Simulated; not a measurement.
## LaHg₂: one input, then a changed one

The cell is COD entry 1523851, as deposited and not checked against the literature; nothing was relaxed.

First run: DFT, PBE, all-electron LAPW, scalar-relativistic.

Command: `dft run input.yaml --threads 1 --pin off --max-ram 4096MiB --backend cpu --events-out ev --progress --plain --runs-dir out` The run took 55 s on 1 thread of Intel(R) Xeon(R) Processor, on a shared host, peak memory 0.63 GiB.

```yaml
crystal:
  lattice:
    - [4.9579982887, 0.0, 0.0]
    - [-2.4789991444, 4.29375247, 0.0]
    - [0.0, 0.0, 3.64]
  atoms:
    - { symbol: La, position: [0.0, 0.0, 0.0] }
    - { symbol: Hg, position: [0.3333333333, 0.6666666667, 0.5] }
    - { symbol: Hg, position: [0.6666666667, 0.3333333333, 0.5] }
kpoints:
  mp_grid: { grid: [8, 8, 9] }
scf:
  occupations: { method: fermi_dirac, width: 0.08 }
hamiltonian:
  xc: pbe
  pseudopotentials:
    kind: all_electron
    lapw: { basis_error: 0.001 }
    dirac_shells: { La: ["4p", "3d"], Hg: ["4p", "4d"] }
output:
  forces: true
  stress: true
  eigenvalues: true
```

Result: converged; pressure 3.52 GPa; 9 SCF iterations.

No spin–orbit coupling, which matters for the heavy atoms here.

The input is then changed:

```diff
@@ -12,4 +12,5 @@
 scf:
   occupations: { method: fermi_dirac, width: 0.08 }
+  convergence: { dr2_threshold: 1.0e-08 }
 hamiltonian:
   xc: pbe
@@ -18,4 +19,5 @@
     lapw: { basis_error: 0.001 }
     dirac_shells: { La: ["4p", "3d"], Hg: ["4p", "4d"] }
+  dispersion: d3bjatm
 output:
   forces: true
```

(1) What does the second run give?

## Answers

(1) It converged; pressure 1.00 GPa; 10 SCF iterations.
